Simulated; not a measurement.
The calculation used DFT PBE, scalar-relativistic, plane waves, PAW. Settings: cutoff 420 eV, Γ-centred meshes spaced at most about 0.3 Å⁻¹, and about 0.25 Å⁻¹ or finer for metals (2π included), Gaussian smearing. No spin polarisation.

These are static total energies at zero pressure.

Two forms of CaBi₂ were relaxed alike.

A.

```
Ca Bi
1.0
     6.13360    0.00000    0.00000
    -3.06680    5.31186    0.00000
     0.00000    0.00000    8.60486
Ca Bi
3 6
Direct
  0.50000 0.00000 0.00000
  0.00000 0.50000 0.33333
  0.50000 0.50000 0.66667
  0.16889 0.33779 0.00000
  0.66221 0.83111 0.33333
  0.16889 0.83111 0.66667
  0.33779 0.16889 0.33333
  0.83111 0.66221 0.00000
  0.83111 0.16889 0.66667
```

B.

```
Ca Bi
1.0
    -2.93212    2.93212    3.19678
     2.93212   -2.93212    3.19678
     2.93212    2.93212   -3.19678
Ca Bi
1 2
Direct
  0.00000 0.00000 0.00000
  0.75000 0.25000 0.50000
  0.25000 0.75000 0.50000
```

Question: Which form is favoured at zero pressure, and by what margin per atom?

Answer: A is lower, by 156 meV/atom. A has space group P6_422 (No. 181), 31.2 Å³/atom and no gap on its mesh; B has space group I4/mmm (No. 139), 36.6 Å³/atom and no gap. Counting all near atoms (those within 1.25 times the shortest distance at each site; a plus sign parts nearer from farther groups), A has Ca 10+4, Bi 10+2 and B has Ca 8, Bi 6. The denser one is the lower, and pressure would at first widen the difference. In A, around Ca lie 10 Bi at 3.36–3.55 Å and 4 Ca at 4.20 Å; Bi has 5 Ca at 3.36–3.55 Å, 5 Bi at 3.38–3.59 Å and 4 Bi at 4.17–4.23 Å. In B, Ca is surrounded by 8 Bi at 3.34 Å; Bi is surrounded by 2 Bi at 3.20 Å, 4 Ca at 3.34 Å and 4 Bi at 4.15 Å. Both come from invented guesses. The lowest form computed isn't among them: it has space group Cmcm (No. 63), 31.6 Å³/atom, is reached from a Materials Project cell and lies 86 meV/atom below the best shown.

These runs have no spin–orbit coupling, which can matter for Bi. Cells relaxed within their symmetry can be saddle points. Some candidate types were left out of the draw beforehand, so a known form may be missing.
